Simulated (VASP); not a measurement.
Wanted: the native input for a VASP 6.6.1 run.

```yaml
Task: relaxation of cell and atoms
Functional: BLYP
Dispersion: D3
Potentials_or_basis: VASP PAW PBE potentials, release 64 (Ba_sv, O)
Cutoff: 600 eV
k_mesh: 10 × 10 × 10
Occupations: fermi-dirac, width 0.05 eV
Spin: no spin polarisation
Further_INCAR_settings: ALGO = Normal; EDIFF = 1e-06; IBRION = 2; EDIFFG = -0.005; NSW = 60; ISIF = 3
```

The structure of BaO2 lies in POSCAR:

```
BaO2
1.0
   -1.9008000000      1.9008000000      3.3893000000
    1.9008000000     -1.9008000000      3.3893000000
    1.9008000000      1.9008000000     -3.3893000000
Ba O
1 2
Direct
    0.0000000000      0.0000000000      0.0000000000
    0.6093000000      0.6093000000      0.0000000000
    0.3907000000      0.3907000000      0.0000000000
```

These files were run (other wordings do the same):

INCAR

```
AGGAC = 1.0
AGGAX = 1.0
ALDAC = 0.0
ALDAX = 1.0
ALGO = Normal
EDIFF = 1E-6
EDIFFG = -0.005
ENCUT = 600
GGA = B5
IBRION = 2
ISIF = 3
ISMEAR = -1
IVDW = 11
LASPH = T
LCHARG = F
LREAL = F
LWAVE = F
NELM = 80
NSW = 60
PREC = Accurate
SIGMA = 0.05
VDW_S6 = 1.0
VDW_S8 = 1.682
VDW_SR = 1.094
VDW_SR8 = 1.0
```

KPOINTS

```
k-points
0
Gamma
  10 10 10
```

Potentials or basis: VASP PAW PBE potentials, release 64 (Ba_sv, O).

The run is started by

```sh
$ cat potpaw_PBE.64/Ba_sv/POTCAR potpaw_PBE.64/O/POTCAR > POTCAR
$ mpirun -np 1 vasp_std > vasp.out
```

Results of the run:

- Relaxed volume: 17.51 Å³/atom
- Relaxed cell: a = 4.435 Å, b = 4.435 Å, c = 4.435 Å, α = 128.08°, β = 128.08°, γ = 76.49°
- Space group after relaxing (to 0.05 Å): I4/mmm (No. 139)
- Energy gained by relaxing: 23.3 meV/atom
- Ionic steps: 10
- Pressure after relaxing: 0.0 GPa
- Band gap on the k mesh: 2.50 eV, direct
- Dispersion energy per atom: -0.192 eV

Caveat: the PAW data sets were made with another functional, which shifts forces and pressure a little; spin-orbit coupling is left out, which moves the levels of the heavy elements.

Run time: 6.7 min on 1 thread of Intel(R) Xeon(R) Platinum 8488C (Sapphire Rapids), with other jobs on the host, peak memory 0.28 GiB.
